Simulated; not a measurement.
# NiHg4 (Im-3m): convergence with wavefunction cutoff

Aim: find how far wavefunction cutoff must go before the results for NiHg4 settle, at r2SCAN. This setting moves, with any that are tied to it; all else stays.

Program: an electronic-structure code. These are calculated values, not measurements. Logs are shortened: lines on timing, memory, paths and dates and some standing lists are left out, and cuts for length are marked.

## 1. The structure

The structure is cubic, space group Im-3m (No. 229). Conventional cell: a = 6.094 Å, b = 6.094 Å, c = 6.094 Å, α = 90.00°, β = 90.00°, γ = 90.00°. Hg (site symmetry -3m) is surrounded by 2 Ni at 2.64 Å. Around Ni (site symmetry m-3m) lie 8 Hg at 2.64 Å.

The cell comes from a database or a generator and needn't be the stable form of this composition.

## 2. With wavefunction cutoff 200 eV

input.yaml reads:

```yaml
crystal:
  lattice:
    - [-3.0471209603, 3.0471209603, 3.0471209603]
    - [3.0471209603, -3.0471209603, 3.0471209603]
    - [3.0471209603, 3.0471209603, -3.0471209603]
  atoms:
    - { symbol: Hg, position: [0.0, 0.5, 0.0] }
    - { symbol: Hg, position: [0.5, 0.5, 0.5] }
    - { symbol: Hg, position: [0.5, 0.0, 0.0] }
    - { symbol: Hg, position: [0.0, 0.0, 0.5] }
    - { symbol: Ni, position: [0.0, 0.0, 0.0], spin: 1.0 }
hamiltonian:
  xc: r2scan
  pseudopotentials: { kind: paw }
magnetization:
  spin_polarized: true
kpoints:
  mp_grid: { grid: [5, 5, 5] }
scf:
  occupations: { method: gaussian, width: 0.1 }
output:
  forces: true
  stress: true
  eigenvalues: true
basis:
  ecutwfc: "200 eV"
```

Potentials or basis: built-in PAW.

Run with:

```bash
$ dft run input.yaml --threads 2 --pin off --max-ram 5632MiB --backend cpu --events-out ev --progress --plain --runs-dir out
```

The log of the run:

```text
Warning: basis.ecutwfc = 200 eV is below the records' recommended 500 eV, and the density's cutoff is lower with it unless basis.ecutrho_ratio is high enough to keep the records' density cutoff: compare with a run at a higher cutoff
Warning: RAYON_NUM_THREADS=2 ignored (pool sized by the plan → 2); use --threads N
Engine: dft, aarch64-unknown-linux-gnu
Pseudopotentials: kind: paw
Pseudopotential: Hg, paw, valence charge 20, recommended cutoff 500 eV (meta_gga), Hg.paw
Pseudopotential: Ni, paw, valence charge 18, recommended cutoff 500 eV (meta_gga), Ni.paw
Functional definition: r2SCAN
  parameter k0 = 0.174
  parameter k1 = 0.065
  parameter a1 = 4.9479
  exchange = r2scan_x(k0 = k0, k1 = k1, a1 = a1)
  correlation = r2scan_c
Crystal: 5 atoms, lattice volume = 113.169 Å³
[... 76 lines left out ...]
  E_closure    = -0.000000  (closes the sum)
  Σ components = -61098.968243   (vs F -61098.968243, Δ=0.00e0)
--- Forces (eV/Å), atoms counted from 1 ---
  atom   1  Hg     0.00000000    -0.00000000     0.00000000
  atom   2  Hg     0.00000000     0.00000000     0.00000000
  atom   3  Hg     0.00000000     0.00000000    -0.00000000
  atom   4  Hg     0.00000000    -0.00000000     0.00000000
  atom   5  Ni    -0.00000000     0.00000000     0.00000000
  max |Σ_I F_I| component: 2.37e-28 eV/Å
--- Stress (GPa, compression-positive) ---
        5.539574       0.000000       0.000000
       -0.000000       5.539574       0.000000
       -0.000000       0.000000       5.539574
  P = ⅓ Tr σ = 5.5396 GPa (55.396 kbar)
--- Band table (eV; the first three rows and the last of 20) ---
  k-point 0 ↑: bands = ["-106.8403", "-106.7540", "-106.7540", "-106.7540", "-93.9021", "-53.7734", "-53.7690", "-53.7690", "-53.7314", "-53.7314", "-53.7314", "-53.5647", "-53.5647", "-53.5647", "-53.5444", "-53.5444", "-53.5444", "-51.8427", "-51.8427", "-51.8427", "4.5486", "4.6582", "4.6582", "5.1453", "5.1453", "5.1453", "5.5231", "5.5651", "5.5651", "6.3555", "6.3555", "6.3555", "6.3703", "6.3703", "6.3703", "6.7865", "6.7865", "6.7865", "7.9850", "7.9850", "7.9850", "12.4871", "12.4871", "12.4871", "13.3202", "13.3202", "14.5962", "14.5962", "14.5962", "15.1500", "15.1500", "15.1500", "15.7804", "15.7804", "15.7804", "20.1291", "21.2525", "21.2525", "23.5973", "23.5973"]
  k-point 1 ↑: bands = ["-106.8308", "-106.8293", "-106.7947", "-106.7896", "-93.9303", "-53.8492", "-53.7647", "-53.7636", "-53.7393", "-53.7247", "-53.7188", "-53.6990", "-53.6861", "-53.6736", "-53.6588", "-53.6350", "-53.6264", "-52.0099", "-51.9570", "-51.9474", "4.6570", "4.7710", "4.8081", "5.0246", "5.3187", "5.3196", "5.3850", "5.3987", "5.5911", "6.0410", "6.0646", "6.0916", "6.1343", "6.2327", "6.2928", "6.6401", "6.7605", "6.9014", "7.1939", "7.5641", "7.5705", "11.1465", "11.9599", "12.1252", "13.0140", "13.0219", "13.1573", "13.2750", "14.3018", "14.7040", "15.2574", "16.1091", "17.3068", "17.3214", "17.7430", "20.9682", "21.7535", "21.8446", "22.3234", "22.3862"]
  k-point 2 ↑: bands = ["-106.8564", "-106.8338", "-106.8027", "-106.7974", "-93.9388", "-53.8008", "-53.7916", "-53.7846", "-53.7703", "-53.7640", "-53.7447", "-53.7436", "-53.7003", "-53.6856", "-53.6741", "-53.6592", "-53.6482", "-52.0959", "-51.9825", "-51.9756", "4.6983", "4.9986", "5.2323", "5.2770", "5.4851", "5.6009", "5.7807", "5.7942", "5.7965", "5.9331", "6.0505", "6.0921", "6.2074", "6.2445", "6.2704", "6.3096", "6.3955", "6.5209", "6.7288", "7.0145", "7.0197", "8.6526", "11.3673", "11.7969", "12.5057", "12.6568", "12.8491", "13.0892", "14.0583", "14.6700", "15.2519", "17.5615", "18.5137", "19.8265", "19.9534", "20.6789", "21.0846", "23.0798", "23.4138", "24.5829"]
  k-point 9 ↓: bands = ["-106.8488", "-106.8488", "-106.8428", "-106.8060", "-93.9504", "-53.8017", "-53.8006", "-53.7962", "-53.7639", "-53.7639", "-53.7607", "-53.7607", "-53.7529", "-53.7511", "-53.7490", "-53.6464", "-53.6464", "-52.0977", "-52.0392", "-52.0392", "4.6949", "4.7918", "4.7918", "5.1459", "5.1459", "5.1669", "5.5050", "5.5416", "5.5416", "5.7122", "5.7912", "5.8851", "5.8851", "5.9808", "5.9808", "6.8590", "6.9455", "6.9592", "7.3882", "7.9701", "8.8269", "10.3107", "10.3107", "11.1692", "11.8318", "12.4892", "12.4892", "12.4946", "12.5747", "13.9004", "14.3137", "16.6432", "18.7573", "18.7573", "21.1304", "21.8016", "24.7881", "24.7881", "24.8305", "26.1019"]
```

Run time: 6 s. Hardware: 2 threads of Arm Neoverse V1, shared host; peak memory 0.39 GiB.

What came out:

```
Free energy            : -61098.9682 eV
Pressure               : 5.5 GPa
Band gap on the k mesh : none (metal or under the smearing width)
Net moment             : 0.00 μB per cell
Absolute moment        : 0.00 μB per cell
```

## 3. With wavefunction cutoff 250 eV

input.yaml: that of step 2 with these lines changed.

```diff
@@ -25,2 +25,2 @@
 basis:
-  ecutwfc: "200 eV"
+  ecutwfc: "250 eV"
```

Potentials or basis: built-in PAW.

Run with:

```bash
$ dft run input.yaml --threads 2 --pin off --max-ram 5632MiB --backend cpu --events-out ev --progress --plain --runs-dir out
```

Run time: 10 s. Hardware: 2 threads of Arm Neoverse V1, shared host; peak memory 0.47 GiB.

What came out:

```
Free energy            : -61148.3602 eV
Pressure               : 1.5 GPa
Band gap on the k mesh : none (metal or under the smearing width)
Net moment             : 0.00 μB per cell
Absolute moment        : 0.00 μB per cell
```

## 4. With wavefunction cutoff 300 eV

input.yaml: that of step 3 with these lines changed.

```diff
@@ -25,2 +25,2 @@
 basis:
-  ecutwfc: "250 eV"
+  ecutwfc: "300 eV"
```

Run with:

```bash
$ dft run input.yaml --threads 2 --pin off --max-ram 5632MiB --backend cpu --events-out ev --progress --plain --runs-dir out
```

It took 14 s on 2 threads of Arm Neoverse V1, shared host; peak memory 0.49 GiB.

What came out:

```
Free energy            : -61155.8348 eV
Pressure               : -0.3 GPa
Band gap on the k mesh : none (metal or under the smearing width)
Net moment             : 0.00 μB per cell
Absolute moment        : 0.00 μB per cell
```

## 5. With wavefunction cutoff 350 eV

input.yaml: that of step 4 with these lines changed.

```diff
@@ -25,2 +25,2 @@
 basis:
-  ecutwfc: "300 eV"
+  ecutwfc: "350 eV"
```

Run with:

```bash
$ dft run input.yaml --threads 2 --pin off --max-ram 5632MiB --backend cpu --events-out ev --progress --plain --runs-dir out
```

Wall time 17 s (2 threads of Arm Neoverse V1, shared host); peak memory 0.6 GiB.

Results:

* Free energy: -61156.5335 eV
* Pressure: -0.5 GPa
* Band gap on the k mesh: none (metal or under the smearing width)
* Net moment: 0.00 μB per cell
* Absolute moment: 0.00 μB per cell

## 6. With wavefunction cutoff 400 eV

input.yaml: that of step 5 with these lines changed.

```diff
@@ -25,2 +25,2 @@
 basis:
-  ecutwfc: "350 eV"
+  ecutwfc: "400 eV"
```

Potentials or basis: built-in PAW.

Run with:

```bash
$ dft run input.yaml --threads 2 --pin off --max-ram 5632MiB --backend cpu --events-out ev --progress --plain --runs-dir out
```

It took 19 s on 2 threads of Arm Neoverse V1, shared host; peak memory 0.62 GiB.

Results (log left out):

| Property | Result |
| --- | --- |
| Free energy | -61156.5692 eV |
| Pressure | -0.6 GPa |
| Band gap on the k mesh | none (metal or under the smearing width) |
| Net moment | 0.00 μB per cell |
| Absolute moment | 0.00 μB per cell |

## 7. With wavefunction cutoff 450 eV

input.yaml: that of step 6 with these lines changed.

```diff
@@ -25,2 +25,2 @@
 basis:
-  ecutwfc: "400 eV"
+  ecutwfc: "450 eV"
```

Run with:

```bash
$ dft run input.yaml --threads 2 --pin off --max-ram 5632MiB --backend cpu --events-out ev --progress --plain --runs-dir out
```

Run time: 21 s. Hardware: 2 threads of Arm Neoverse V1, shared host; peak memory 0.73 GiB.

It converged, with:

```
Free energy            : -61156.5861 eV
Pressure               : -0.6 GPa
Band gap on the k mesh : none (metal or under the smearing width)
Net moment             : 0.00 μB per cell
Absolute moment        : 0.00 μB per cell
```

## 8. With wavefunction cutoff 500 eV

input.yaml: that of step 7 with these lines changed.

```diff
@@ -25,2 +25,2 @@
 basis:
-  ecutwfc: "450 eV"
+  ecutwfc: "500 eV"
```

Run with:

```bash
$ dft run input.yaml --threads 2 --pin off --max-ram 5632MiB --backend cpu --events-out ev --progress --plain --runs-dir out
```

It took 26 s on 2 threads of Arm Neoverse V1, shared host; peak memory 0.75 GiB.

Results (log left out):

| Item | Value |
| --- | --- |
| Free energy | -61156.5994 eV |
| Pressure | -0.6 GPa |
| Band gap on the k mesh | none (metal or under the smearing width) |
| Net moment | 0.00 μB per cell |
| Absolute moment | 0.00 μB per cell |

## 9. With wavefunction cutoff 600 eV

input.yaml: that of step 8 with these lines changed.

```diff
@@ -25,2 +25,2 @@
 basis:
-  ecutwfc: "500 eV"
+  ecutwfc: "600 eV"
```

Potentials or basis: built-in PAW.

Run with:

```bash
$ dft run input.yaml --threads 2 --pin off --max-ram 5632MiB --backend cpu --events-out ev --progress --plain --runs-dir out
```

Run time: 31 s. Hardware: 2 threads of Arm Neoverse V1, shared host; peak memory 0.94 GiB.

Results (log left out):

| Quantity | Value |
| --- | --- |
| Free energy | -61156.6078 eV |
| Pressure | -0.6 GPa |
| Band gap on the k mesh | none (metal or under the smearing width) |
| Net moment | 0.00 μB per cell |
| Absolute moment | 0.00 μB per cell |

## 10. With wavefunction cutoff 800 eV

input.yaml: that of step 9 with these lines changed.

```diff
@@ -25,2 +25,2 @@
 basis:
-  ecutwfc: "600 eV"
+  ecutwfc: "800 eV"
```

Run with:

```bash
$ dft run input.yaml --threads 2 --pin off --max-ram 5632MiB --backend cpu --events-out ev --progress --plain --runs-dir out
```

Run time: 47 s. Hardware: 2 threads of Arm Neoverse V1, shared host; peak memory 1.2 GiB.

It converged, with:

```yaml
Free_energy: -61156.6132 eV
Pressure: -0.6 GPa
Band_gap_on_the_k_mesh: none (metal or under the smearing width)
Net_moment: 0.00 μB per cell
Absolute_moment: 0.00 μB per cell
```

## 11. The series at a glance

```csv
wavefunction cutoff,"energy less the tightest run, at zero smearing (meV/atom)",pressure (GPa),SCF cycles,CPU time (s),peak memory (GiB)
200 eV,11528.04,5.54,23,12,0.39
250 eV,1650.19,1.52,27,20,0.47
300 eV,155.61,-0.35,29,28,0.49
350 eV,15.94,-0.52,27,33,0.6
400 eV,8.78,-0.56,27,37,0.62
450 eV,5.40,-0.56,26,40,0.73
500 eV,2.75,-0.56,30,51,0.75
600 eV,1.06,-0.56,27,61,0.94
800 eV,0.00,-0.57,29,93,1.2
```

Against the tightest run, the pressure stays within 0.1 GPa from 350 eV on. Not settled before the last step: the energy (to 1 meV/atom). The tightest run that finished is the yardstick and may itself not be fully converged.

Caveats: the magnetic or orbital state may not be the lowest; the PAW data sets come from PBE, with cores solved anew for the run's functional, which leaves a small shift of forces and pressure; the starting moments weren't kept.
